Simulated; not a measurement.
Runs of the program on Ac. It takes space group Fm-3m (No. 225, cubic). Conventional cell: a = 5.311 Å, b = 5.311 Å, c = 5.311 Å, α = 90.00°, β = 90.00°, γ = 90.00°. Around Ac (site symmetry m-3m) lie 12 Ac at 3.76 Å.

| task | level | potentials or basis | spin | U | cell | k mesh | cutoff (eV) | smearing | start of the occupations | double counting | hubbard projectors | sphere radius (all atoms) | basis error allowed | other keys | gap on the mesh (eV) | pressure (GPa) | moment (μB) | relaxed volume (Å³/atom) |
| --- | --- | --- | --- | --- | --- | --- | --- | --- | --- | --- | --- | --- | --- | --- | --- | --- | --- | --- |
| atomic charges | revPBE+D3(BJ)+U | all-electron LAPW, scalar-relativistic | off | Ac f U = 7 eV | volume scaled by 1.04 | 9 × 9 × 9 | 104 | fermi-dirac 0.15 eV | auto | fll | ortho-atomic | - | 0.002 eV/atom | - | none | -0.4 | - | - |
| relaxation of cell and atoms | PBEsol+D4 | all-electron LAPW, relativistic spinors | non-collinear, random start, SOC | - | relaxed | 7 × 7 × 7 | - | methfessel-paxton 0.05 eV | - | - | - | - | 0.002 eV/atom | - | - | 0.0 | 0.00 | (a) |
| elastic constants | RPBE+D3(BJ)+ATM+U | all-electron LAPW, scalar-relativistic | off | Ac f U = 4 eV | as given | 7 × 7 × 7 | 114 | methfessel-paxton 0.15 eV | auto | fll | ortho-atomic | - | 0.002 eV/atom | - | none | -75.8 | - | - |
| relaxation of cell and atoms | LDA+U | all-electron LAPW, relativistic spinors | SOC, no magnetisation | Ac f U = 8 eV | relaxed from: cell strained at random at fixed volume | 7 × 7 × 7 | - | gaussian 0.05 eV | auto | fll | atomic | - | 0.002 eV/atom | - | none | 0.0 | - | 60.21 |
| atomic charges | r2SCAN+U | all-electron LAPW, point nuclei | collinear, random start | Ac f U = 6 eV | cell strained at random | 9 × 9 × 9 | 119 | gaussian 0.05 eV | hund_eg_first | amf | atomic | 1.779 Å | 0.002 eV/atom | hamiltonian.pseudopotentials.lapw.muffin_tin_radii = 1.779 | none | 6.3 | 0.00 | - |
| electric field gradients | RPBE+D3(BJ) | all-electron PAW datasets made for the crystal | off | - | as given | 9 × 9 × 9 | 320 | tetrahedron-uncorrected | - | - | - | - | - | scf.occupations.width = left out; … | none | -80.5 | - | - |

Problem. Estimate the missing entries.

Solution. (a) 36.20.

Caveats: U is the effective U less J, on atomic orbitals that reach past the spheres (some runs); spin-orbit coupling is left out, which moves the levels of the heavy elements (some runs); the U is typed as a test and isn't derived for this compound (some runs); U without spin polarisation on a metal has little footing (some runs); pairwise dispersion overbinds metals, which lowers pressure and volume (some runs); the starting moments weren't kept (some runs); the pressure on the cell as given is tens of GPa (some runs).

A k mesh can miss the band edges, and rows without SOC leave out spin-orbit coupling on Ac.

A gap of «none» marks a metal or a gap under the smearing width.

The runs don't all hold the same shells in valence.

Runs at the PBE level aren't shown here.

Cost: 6 timed runs behind this took 2.9 s to 5.8 min of wall time each (median 49 s), on 2 threads of Arm Neoverse V1 or Intel Xeon Platinum 8259CL (Skylake/Cascade Lake). Among them: PBEsol+D4 cell relaxation with spin-orbit coupling, 3.5 min; LDA+U cell relaxation with spin-orbit coupling, 5.8 min. Launch command: `dft run input.yaml --threads 2 --pin off --max-ram 5120MiB --backend cpu --events-out ev --progress --plain --runs-dir out`. The times give a sense of scale, and aren't a controlled comparison. The hosts were shared, so the times are rough. The program was a development build.
